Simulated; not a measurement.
Ti–C: is Ti8C5 on the hull?

Method: DFT PBE+D3(BJ), scalar-relativistic, plane waves, PAW. Settings: cutoff 420 eV, Γ-centred meshes spaced at most about 0.3 Å⁻¹, and about 0.25 Å⁻¹ or finer for metals (2π included), Gaussian smearing. No spin polarisation.

The zero of energy is the elements' standard structures at the same level; no fitted shifts are applied.

All energies are static (0 K, no zero-point motion). For metals, differences of a few meV/atom aren't resolved.

The table holds the lowest structure computed at each composition within 0.1 eV/atom of the hull, and the phase in question; other known phases may be missing.

| phase | form | source | x(C) | ΔE_f (eV/atom) |
| --- | --- | --- | --- | --- |
| Ti | element | - | 0.0000 | -0.014 |
| Ti2C | Fd-3m | Materials Project | 0.3333 | -0.677 |
| Ti8C5 | R-3m | Materials Project | 0.3846 | ? |
| TiC | rock salt type, Fm-3m | COD | 0.5000 | -0.903 |
| C | element | - | 1.0000 | 0.000 |

The lowest database cell of Ti (-0.014) lies slightly below the reference, hence the non-zero entry.

Question: Below what formation energy would Ti8C5 be stable against the other rows?

Answer: The lowest mixture at x = 0.3846 joins Ti2C (x = 0.3333) and TiC (x = 0.5000). The lever rule gives a share t = (0.3846 − 0.3333)/(0.5000 − 0.3333) = 0.308 of the atoms in TiC, so the tie line stands at -0.677 + 0.308 × (-0.903 − (-0.677)) = -0.747 eV/atom.

Question: What does the calculation give, and what follows?

Answer: The cell (R-3m; a = 6.066 Å, c = 14.661 Å) has -0.773 eV/atom, 26 meV/atom below the line. So it is stable against the phases computed.
